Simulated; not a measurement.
HgO: input, output and frames of a trajectory

Theory: DFT PBEsol, scalar-relativistic, plane waves, PAW. Settings: plane waves to 420 eV, k-mesh 2×2×2 (shifted by 0.5, 0.5, 0.5 steps), Fermi–Dirac smearing 0.039 eV. The mesh is coarse. Spin–orbit coupling is left out, which can shift energies with elements as heavy as these. No spin polarisation.

16 atoms, starting at 1.01 times the perfect crystal's volume (space group Pnma, the cell as given, not relaxed at this level); constant energy, velocities drawn at 450 K, fixed cell; 88 steps of 4 fs. The run is short and not equilibrated. The time step is on the long side.

The calculation finished and met its thresholds.

The run took 96 s on 4 threads of AMD EPYC 9R45 96-Core Processor (Zen 5) (shared host), peak memory 0.97 GiB.

Command:
```bash
dft run input.yaml --threads 4 --pin off --max-ram 5120MiB --backend cpu --events-out ev --progress --plain --runs-dir out
```

Input:
```yaml
crystal:
  lattice:
    - [0.0, 5.539141663, -3.5336007504]
    - [0.0, -5.539141663, -3.5336007504]
    - [-6.6348699288, 0.0, 0.0]
  atoms:
    - { symbol: Hg, position: [0.5022, 0.2522, 0.8864] }
    - { symbol: Hg, position: [0.0022, 0.7522, 0.8864] }
    - { symbol: Hg, position: [0.5022, 0.7522, 0.6136] }
    - { symbol: Hg, position: [0.0022, 0.2522, 0.6136] }
    - { symbol: Hg, position: [0.4978, 0.2478, 0.3864] }
    - { symbol: Hg, position: [0.9978, 0.7478, 0.3864] }
    - { symbol: Hg, position: [0.4978, 0.7478, 0.1136] }
    - { symbol: Hg, position: [0.9978, 0.2478, 0.1136] }
    - { symbol: O, position: [0.32725, 0.07725, 0.6408] }
    - { symbol: O, position: [0.82725, 0.57725, 0.6408] }
    - { symbol: O, position: [0.82725, 0.07725, 0.8592] }
    - { symbol: O, position: [0.32725, 0.57725, 0.8592] }
    - { symbol: O, position: [0.17275, 0.92275, 0.1408] }
    - { symbol: O, position: [0.67275, 0.42275, 0.1408] }
    - { symbol: O, position: [0.67275, 0.92275, 0.3592] }
    - { symbol: O, position: [0.17275, 0.42275, 0.3592] }
basis:
  ecutwfc: 420
kpoints:
  mp_grid: { grid: [2, 2, 2], shift: [0.5, 0.5, 0.5] }
hamiltonian:
  xc: pbesol
scf:
  occupations: { method: fermi_dirac, width: 0.0388 }
  lower_state_search: "off"
  convergence: { dr2_threshold: 1.0e-07 }
output:
  forces: true
  stress: true
md:
  timestep: 4.0
  n_steps: 88
  ensemble: nve
  temperature: 450.0
  initial_velocities: maxwell_boltzmann
  seed: 52106
```

Output (its end):
```
...
SCF converged after 8 iterations
Free energy (F): -113815.669511 eV
Harris-Foulkes:  -113815.669511 eV  (|F-HF|=4.55e-8)
Internal energy: -113815.669511 eV  (E = F + TS)
E sigma→0 (E₀):  -113815.669511 eV
Fermi energy:    11.445272 eV
--- Per-component energies (eV) ---
  E_band       = -3419.094559
  E_kinetic    = 6207.697332
  E_local      = -24093.235093  (includes V_loc(G=0)·N_el)
  E_nonlocal   = 1006.073685
  E_hartree    = 10055.571443
  E_xc         = -2324.437458
  E_vxc        = -2828.205240  (∫ρ·V_xc dr)
  E_paw        = -79617.193326  (= ΣΔE_a)
  E_vpaw       = -3822.593056  (= ΣTr[D̂ρ^β])
  E_aug_tail   = 0.026426  (compensation charges beyond the density's cutoff)
  E_ewald      = -25053.084033
  E_core_change = 2.911514  (= ΣΔE_core)
  E_smearing   = -0.000000  (= −TS)
  E_closure    = -0.000000  (closes the sum)
  Σ components = -113815.669511   (vs F -113815.669511, Δ=0.00e0)
--- Forces (eV/Å), atoms counted from 1 ---
  atom   1  Hg    -0.85379933     0.13104060    -0.81185929
  atom   2  Hg    -0.95614503     0.52802518    -0.38185229
  atom   3  Hg     0.45077215    -0.03225197    -0.41147275
  atom   4  Hg     0.20864848    -0.02966983    -0.17397681
  atom   5  Hg    -0.45260660     0.05482423     0.64057648
  atom   6  Hg    -1.76135373     0.24249316     0.98246314
  atom   7  Hg    -0.71188915     0.09154747     0.06021686
  atom   8  Hg     1.83329078    -0.38137546     0.89430713
  atom   9  O      1.27144058     0.10076676     0.15528087
  atom  10  O      0.77870165    -0.26659192     0.02139771
  atom  11  O     -0.71936436     0.20829592    -0.25478943
  atom  12  O      0.19761078    -0.23782970     0.60180659
  atom  13  O      1.80856625    -0.34101738    -0.47383837
  atom  14  O      0.07175299     0.06302176    -0.03138978
  atom  15  O      0.05704601    -0.17703691    -0.07545249
  atom  16  O     -1.22268903     0.04578415    -0.74161150
  max |Σ_I F_I| component: 1.94e-4 eV/Å
--- Stress (GPa, compression-positive) ---
        3.012464       0.418228       0.458256
        0.418228       0.674563       0.279756
        0.458256       0.279756       2.611606
  P = ⅓ Tr σ = 2.0995 GPa (20.995 kbar)
--- MD trajectory: 88 steps, t = 0.0 → 352.0 fs ---
  final state: T = 242.0 K   F+E_penalty+E_count = -113815.66951113 eV   E_kin = 0.469170 eV
  conserved energy: peak-to-peak 2.001e-2 eV (1.251e-3 eV/atom) over 352.0 fs
```

Frames along the run (Å, eV/Å; dE is the potential energy from the first frame):

```xyz
16
Lattice="0.000 5.539 -3.534 0.000 -5.539 -3.534 -6.635 0.000 0.000" Properties=species:S:1:pos:R:3:forces:R:3 pbc="T T T" time_fs=0.00 dE_eV=0.0000 T_K=450
Hg   -5.881    1.385   -2.666   -0.202    0.000   -0.129
Hg   -5.881   -4.154   -2.666   -0.202    0.000   -0.129
Hg   -4.071   -1.385   -4.433    0.202    0.000   -0.129
Hg   -4.071   -1.385   -0.899    0.202    0.000   -0.129
Hg   -2.564    1.385   -2.635   -0.202    0.000    0.129
Hg   -2.564    1.385   -6.168   -0.202    0.000    0.129
Hg   -0.754   -1.385   -4.401    0.202    0.000    0.129
Hg   -0.754    4.154   -4.401    0.202    0.000    0.129
O    -4.252    1.385   -1.429    0.243    0.000   -0.363
O    -4.252    1.385   -4.963    0.243    0.000   -0.363
O    -5.701    4.154   -3.196   -0.243    0.000   -0.363
O    -5.701   -1.385   -3.196   -0.243    0.000   -0.363
O    -0.934   -4.154   -3.871    0.243    0.000    0.363
O    -0.934    1.385   -3.871    0.243    0.000    0.363
O    -2.383   -1.385   -5.638   -0.243    0.000    0.363
O    -2.383   -1.385   -2.104   -0.243    0.000    0.363
16
Lattice="0.000 5.539 -3.534 0.000 -5.539 -3.534 -6.635 0.000 0.000" Properties=species:S:1:pos:R:3:forces:R:3 pbc="T T T" time_fs=28.00 dE_eV=0.1016 T_K=397
Hg   -5.913    1.407   -2.701    0.223   -0.232    0.104
Hg   -5.895   -4.110   -2.640    0.318   -0.058   -0.347
Hg   -4.060   -1.412   -4.455   -0.163    0.057    0.163
Hg   -4.066   -1.361   -0.908   -0.661   -0.153    0.383
Hg   -2.579    1.405   -2.612    0.241   -0.205   -0.510
Hg   -2.507    1.367   -6.173   -0.240    0.122   -0.248
Hg   -0.742   -1.409   -4.338   -0.494    0.087   -0.629
Hg   -0.780    4.132   -4.426    0.523   -0.085    0.402
O    -4.281    1.249   -1.511    0.030    0.255    0.248
O    -4.184    1.447   -5.075   -0.339   -0.180    0.254
O    -5.712    3.943   -3.255   -0.370    0.391   -0.420
O    -5.683   -1.286   -3.278    0.186   -0.138    0.358
O    -0.907   -4.094   -3.864    0.354   -0.219    0.400
O    -0.931    1.319   -3.866   -0.508    0.237    0.149
O    -2.390   -1.524   -5.551    0.399    0.074   -0.066
O    -2.432   -1.309   -2.060    0.500    0.048   -0.242
16
Lattice="0.000 5.539 -3.534 0.000 -5.539 -3.534 -6.635 0.000 0.000" Properties=species:S:1:pos:R:3:forces:R:3 pbc="T T T" time_fs=56.00 dE_eV=0.2711 T_K=310
Hg   -5.941    1.421   -2.734    0.491   -0.341    0.501
Hg   -5.888   -4.069   -2.620    0.825   -0.228   -0.128
Hg   -4.051   -1.436   -4.474    0.047    0.101    0.256
Hg   -4.076   -1.342   -0.910   -0.044   -0.075   -0.370
Hg   -2.591    1.418   -2.604   -1.030   -0.337    0.338
Hg   -2.462    1.354   -6.181   -1.155    0.139    0.366
Hg   -0.739   -1.429   -4.292    0.436    0.241   -0.083
Hg   -0.793    4.109   -4.442   -0.104    0.087   -0.212
O    -4.286    1.231   -1.482   -0.307    0.333   -0.180
O    -4.203    1.438   -5.084    0.601   -0.122    0.130
O    -5.778    3.871   -3.334    0.484    0.269    0.267
O    -5.639   -1.244   -3.252   -0.173   -0.109   -0.017
O    -0.840   -4.122   -3.810   -0.136   -0.141   -0.253
O    -1.045    1.345   -3.823    0.831    0.147   -0.717
O    -2.321   -1.626   -5.494   -0.418    0.223   -0.462
O    -2.389   -1.229   -2.131   -0.349   -0.185    0.563
16
Lattice="0.000 5.539 -3.534 0.000 -5.539 -3.534 -6.635 0.000 0.000" Properties=species:S:1:pos:R:3:forces:R:3 pbc="T T T" time_fs=80.00 dE_eV=0.3537 T_K=269
Hg   -5.951    1.424   -2.749   -0.414   -0.162   -0.191
Hg   -5.852   -4.040   -2.602    0.214   -0.437   -0.551
Hg   -4.044   -1.454   -4.483   -0.142    0.122    0.216
Hg   -4.091   -1.328   -0.918    0.547    0.012   -0.499
Hg   -2.620    1.421   -2.595   -0.014   -0.154   -0.468
Hg   -2.451    1.347   -6.182   -0.843   -0.008    0.242
Hg   -0.730   -1.441   -4.259   -0.474    0.067   -0.923
Hg   -0.808    4.092   -4.461    1.410    0.008    1.100
O    -4.404    1.332   -1.478    0.811    0.057    0.202
O    -4.135    1.383   -5.021    0.068    0.010   -0.184
O    -5.665    3.903   -3.269   -1.282    0.329   -0.259
O    -5.634   -1.254   -3.217    0.074   -0.201   -0.026
O    -0.869   -4.196   -3.878    0.666    0.108    0.453
O    -0.985    1.421   -3.960   -0.287   -0.025    0.571
O    -2.341   -1.636   -5.576    0.406    0.226    0.399
O    -2.401   -1.201   -2.108   -0.739    0.049   -0.083
16
Lattice="0.000 5.539 -3.534 0.000 -5.539 -3.534 -6.635 0.000 0.000" Properties=species:S:1:pos:R:3:forces:R:3 pbc="T T T" time_fs=108.00 dE_eV=0.3840 T_K=256
Hg   -5.968    1.421   -2.766    0.480    0.059    0.676
Hg   -5.798   -4.022   -2.596    0.859   -0.618    0.227
Hg   -4.038   -1.471   -4.486    0.151    0.198    0.165
Hg   -4.109   -1.313   -0.932   -1.078   -0.077    0.566
Hg   -2.654    1.418   -2.601    0.576    0.040   -0.677
Hg   -2.458    1.337   -6.180    0.592   -0.116   -0.287
Hg   -0.730   -1.451   -4.249    0.314    0.133   -0.343
Hg   -0.793    4.075   -4.455   -1.446    0.550   -0.798
O    -4.333    1.478   -1.445   -0.605   -0.173   -0.326
O    -4.085    1.329   -4.975   -0.440    0.214   -0.272
O    -5.836    4.062   -3.275    1.549   -0.054    0.104
O    -5.628   -1.339   -3.192   -0.097    0.001   -0.115
O    -0.738   -4.236   -3.821   -1.033    0.247    0.204
O    -1.017    1.491   -3.925   -0.350   -0.229    0.420
O    -2.267   -1.551   -5.538   -0.514    0.141   -0.074
O    -2.518   -1.167   -2.153    1.042   -0.316    0.530
16
Lattice="0.000 5.539 -3.534 0.000 -5.539 -3.534 -6.635 0.000 0.000" Properties=species:S:1:pos:R:3:forces:R:3 pbc="T T T" time_fs=136.00 dE_eV=0.3976 T_K=248
Hg   -5.975    1.421   -2.762   -0.427    0.076    0.266
Hg   -5.728   -4.025   -2.592   -0.964   -0.567   -0.507
Hg   -4.030   -1.481   -4.480   -0.417    0.326    0.549
Hg   -4.149   -1.301   -0.934    1.729    0.008   -0.946
Hg   -2.680    1.416   -2.622   -0.683    0.063    0.462
Hg   -2.458    1.324   -6.179   -0.635   -0.007    0.828
Hg   -0.725   -1.456   -4.256   -0.286    0.128   -0.671
Hg   -0.802    4.075   -4.457    1.540    0.440    1.408
O    -4.408    1.543   -1.540    0.568   -0.321    0.124
O    -4.111    1.353   -4.983    0.667    0.080    0.065
O    -5.696    4.207   -3.275   -1.493   -0.277    0.164
O    -5.636   -1.431   -3.214    0.170    0.050    0.022
O    -0.813   -4.167   -3.711    0.898    0.213   -0.541
O    -1.080    1.469   -3.776    0.709   -0.153   -0.722
O    -2.323   -1.400   -5.516    0.456   -0.020   -0.228
O    -2.368   -1.238   -2.070   -1.831   -0.039   -0.273
16
Lattice="0.000 5.539 -3.534 0.000 -5.539 -3.534 -6.635 0.000 0.000" Properties=species:S:1:pos:R:3:forces:R:3 pbc="T T T" time_fs=164.00 dE_eV=0.3641 T_K=265
Hg   -5.988    1.422   -2.745   -0.210   -0.043    0.149
Hg   -5.681   -4.050   -2.601   -0.379   -0.337   -0.027
Hg   -4.030   -1.478   -4.461    0.549    0.399   -0.229
Hg   -4.162   -1.289   -0.947   -1.256   -0.152    1.170
Hg   -2.711    1.417   -2.640    1.416   -0.089   -0.945
Hg   -2.460    1.312   -6.163    1.355    0.242   -0.440
Hg   -0.725   -1.457   -4.285    0.000    0.156   -0.413
Hg   -0.788    4.093   -4.430   -1.801    0.365   -0.788
O    -4.366    1.479   -1.558   -0.456   -0.033    0.613
O    -4.040    1.412   -4.922   -0.541   -0.137   -0.066
O    -5.855    4.238   -3.251    1.482   -0.082    0.022
O    -5.617   -1.497   -3.216   -0.231    0.109    0.148
O    -0.714   -4.018   -3.784   -0.674   -0.192    0.311
O    -1.025    1.379   -3.866   -0.538    0.036    0.421
O    -2.301   -1.268   -5.571   -0.377   -0.253    0.236
O    -2.551   -1.353   -2.067    1.661    0.011   -0.162
16
Lattice="0.000 5.539 -3.534 0.000 -5.539 -3.534 -6.635 0.000 0.000" Properties=species:S:1:pos:R:3:forces:R:3 pbc="T T T" time_fs=188.00 dE_eV=0.6628 T_K=116
Hg   -6.005    1.423   -2.723   -0.321   -0.160    0.194
Hg   -5.655   -4.082   -2.611   -1.674   -0.016   -0.767
Hg   -4.019   -1.464   -4.446   -0.453    0.252    0.475
Hg   -4.192   -1.284   -0.936    2.358   -0.294   -1.433
Hg   -2.710    1.415   -2.673   -0.824   -0.152    0.916
Hg   -2.425    1.307   -6.160   -0.809    0.234    0.992
Hg   -0.727   -1.453   -4.324    0.026    0.138   -0.110
Hg   -0.809    4.120   -4.416    1.174    0.259    0.922
O    -4.387    1.402   -1.412    0.247    0.057   -0.928
O    -4.151    1.423   -4.839    1.209   -0.241   -0.399
O    -5.717    4.221   -3.240   -1.650   -0.136    0.494
O    -5.650   -1.515   -3.183    0.270    0.151   -0.364
O    -0.810   -3.948   -3.787    1.076   -0.323   -0.053
O    -1.129    1.312   -3.871    1.211    0.195    0.056
O    -2.351   -1.239   -5.560    0.142   -0.193   -0.204
O    -2.323   -1.440   -2.125   -1.983    0.230    0.209
16
Lattice="0.000 5.539 -3.534 0.000 -5.539 -3.534 -6.635 0.000 0.000" Properties=species:S:1:pos:R:3:forces:R:3 pbc="T T T" time_fs=216.00 dE_eV=0.4716 T_K=214
Hg   -6.028    1.418   -2.688    0.909   -0.166    0.607
Hg   -5.666   -4.120   -2.639    0.870   -0.085    0.831
Hg   -4.017   -1.439   -4.418    0.328    0.205   -0.410
Hg   -4.176   -1.287   -0.951   -1.904   -0.235    1.709
Hg   -2.720    1.407   -2.692    0.952   -0.129   -0.409
Hg   -2.396    1.311   -6.134    1.596    0.341   -0.962
Hg   -0.728   -1.443   -4.372    0.183    0.059   -0.046
Hg   -0.818    4.160   -4.384   -1.552    0.029   -0.796
O    -4.363    1.336   -1.542   -0.255    0.146    0.284
O    -3.964    1.342   -4.944   -1.612   -0.104   -0.062
O    -5.894    4.161   -3.161    1.556    0.127   -0.576
O    -5.633   -1.479   -3.247   -0.493    0.024    0.242
O    -0.670   -4.011   -3.771   -1.196   -0.258   -0.042
O    -0.975    1.313   -3.833   -1.433    0.154   -0.231
O    -2.363   -1.300   -5.603    0.011   -0.299    0.246
O    -2.566   -1.442   -2.041    2.041    0.191   -0.384
16
Lattice="0.000 5.539 -3.534 0.000 -5.539 -3.534 -6.635 0.000 0.000" Properties=species:S:1:pos:R:3:forces:R:3 pbc="T T T" time_fs=244.00 dE_eV=0.4556 T_K=224
Hg   -6.039    1.407   -2.644   -0.762   -0.066   -0.788
Hg   -5.673   -4.161   -2.654   -1.799    0.030   -1.144
Hg   -4.011   -1.406   -4.397   -0.495   -0.029    0.106
Hg   -4.191   -1.301   -0.929    2.593   -0.150   -1.559
Hg   -2.711    1.394   -2.717   -0.799   -0.049    0.608
Hg   -2.336    1.327   -6.126   -1.488    0.023    0.528
Hg   -0.723   -1.432   -4.423    0.056   -0.045    0.100
Hg   -0.856    4.201   -4.366    1.699   -0.084    0.820
O    -4.361    1.325   -1.574    0.168    0.086    0.495
O    -4.114    1.210   -5.080    1.856    0.031    0.905
O    -5.704    4.134   -3.301   -2.189   -0.132    1.040
O    -5.724   -1.421   -3.256    0.526    0.089   -0.066
O    -0.773   -4.180   -3.766    1.302    0.171   -0.396
O    -1.111    1.389   -3.832    1.526    0.048   -0.208
O    -2.363   -1.474   -5.580   -0.095    0.045   -0.047
O    -2.379   -1.349   -2.032   -2.098    0.035   -0.394
16
Lattice="0.000 5.539 -3.534 0.000 -5.539 -3.534 -6.635 0.000 0.000" Properties=species:S:1:pos:R:3:forces:R:3 pbc="T T T" time_fs=272.00 dE_eV=0.5802 T_K=159
Hg   -6.060    1.394   -2.618    1.456    0.013    0.570
Hg   -5.706   -4.203   -2.685    1.894   -0.154    1.140
Hg   -4.018   -1.376   -4.377    0.069   -0.343   -0.366
Hg   -4.163   -1.321   -0.929   -1.870   -0.128    1.317
Hg   -2.712    1.380   -2.730    0.121    0.117    0.237
Hg   -2.300    1.344   -6.117    0.305   -0.090   -0.767
Hg   -0.713   -1.422   -4.468    0.342   -0.093    0.470
Hg   -0.873    4.240   -4.343   -1.439   -0.205   -1.384
O    -4.350    1.345   -1.420   -0.284   -0.060   -0.615
O    -3.939    1.130   -4.986   -1.248    0.498   -0.504
O    -5.897    4.080   -3.207    1.828    0.070   -0.129
O    -5.695   -1.331   -3.266   -0.503    0.022    0.130
O    -0.670   -4.276   -3.863   -1.175    0.422    0.160
O    -0.939    1.484   -3.888   -1.248   -0.180   -0.239
O    -2.386   -1.643   -5.570    0.049    0.203   -0.095
O    -2.585   -1.241   -2.097    1.702   -0.092    0.074
16
Lattice="0.000 5.539 -3.534 0.000 -5.539 -3.534 -6.635 0.000 0.000" Properties=species:S:1:pos:R:3:forces:R:3 pbc="T T T" time_fs=296.00 dE_eV=0.4915 T_K=201
Hg   -6.051    1.383   -2.590   -0.770    0.187   -1.296
Hg   -5.695   -4.243   -2.689   -0.532    0.090   -0.593
Hg   -4.027   -1.358   -4.367   -0.010   -0.291   -0.313
Hg   -4.167   -1.342   -0.909    0.454    0.027   -0.222
Hg   -2.714    1.371   -2.732   -0.243    0.132    0.244
Hg   -2.274    1.356   -6.122   -1.797   -0.012    0.385
Hg   -0.699   -1.416   -4.495   -0.248   -0.136    0.220
Hg   -0.907    4.265   -4.349    1.466   -0.494    0.624
O    -4.399    1.346   -1.459    0.759   -0.090    0.083
O    -4.069    1.226   -5.055    0.881    0.179    0.109
O    -5.721    4.057   -3.160   -0.983    0.189   -0.610
O    -5.757   -1.242   -3.249    0.370    0.016   -0.058
O    -0.795   -4.223   -3.898    1.363    0.126    0.236
O    -1.038    1.510   -3.961    0.350   -0.181    0.860
O    -2.381   -1.710   -5.594   -0.155    0.426    0.302
O    -2.457   -1.182   -2.096   -0.908   -0.170    0.027
16
Lattice="0.000 5.539 -3.534 0.000 -5.539 -3.534 -6.635 0.000 0.000" Properties=species:S:1:pos:R:3:forces:R:3 pbc="T T T" time_fs=324.00 dE_eV=0.3745 T_K=259
Hg   -6.053    1.376   -2.591    0.773    0.068   -0.017
Hg   -5.686   -4.285   -2.704    2.118    0.393    1.262
Hg   -4.038   -1.347   -4.365   -0.056   -0.134   -0.037
Hg   -4.161   -1.365   -0.891   -0.688   -0.018    0.189
Hg   -2.724    1.364   -2.725    0.251    0.117    0.109
Hg   -2.289    1.371   -6.126    0.534    0.215   -0.919
Hg   -0.687   -1.413   -4.516    0.063    0.110    0.704
Hg   -0.908    4.279   -4.344   -0.598   -0.349   -1.038
O    -4.288    1.319   -1.502   -1.129    0.078    0.235
O    -3.979    1.413   -5.099   -0.954   -0.218    0.218
O    -5.870    4.097   -3.271    0.833    0.013    0.259
O    -5.720   -1.139   -3.270   -0.113   -0.168   -0.269
O    -0.622   -4.106   -3.813   -1.845   -0.026   -0.322
O    -1.034    1.471   -3.795    0.042   -0.016   -0.549
O    -2.418   -1.618   -5.533    0.122    0.198   -0.274
O    -2.539   -1.195   -2.078    0.646   -0.263    0.450
16
Lattice="0.000 5.539 -3.534 0.000 -5.539 -3.534 -6.635 0.000 0.000" Properties=species:S:1:pos:R:3:forces:R:3 pbc="T T T" time_fs=352.00 dE_eV=0.4105 T_K=242
Hg   -6.037    1.372   -2.599   -0.854    0.131   -0.812
Hg   -5.635   -4.313   -2.696   -0.956    0.528   -0.382
Hg   -4.046   -1.342   -4.368    0.451   -0.032   -0.411
Hg   -4.171   -1.388   -0.870    0.209   -0.030   -0.174
Hg   -2.732    1.362   -2.709   -0.453    0.055    0.641
Hg   -2.310    1.394   -6.148   -1.761    0.242    0.982
Hg   -0.677   -1.407   -4.514   -0.712    0.092    0.060
Hg   -0.917    4.279   -4.365    1.833   -0.381    0.894
O    -4.425    1.323   -1.473    1.271    0.101    0.155
O    -4.049    1.509   -5.037    0.779   -0.267    0.021
O    -5.805    4.152   -3.226   -0.719    0.208   -0.255
O    -5.729   -1.106   -3.345    0.198   -0.238    0.602
O    -0.787   -4.021   -3.799    1.809   -0.341   -0.474
O    -1.037    1.419   -3.811    0.072    0.063   -0.031
O    -2.417   -1.436   -5.557    0.057   -0.177   -0.075
O    -2.467   -1.298   -1.997   -1.223    0.046   -0.742
```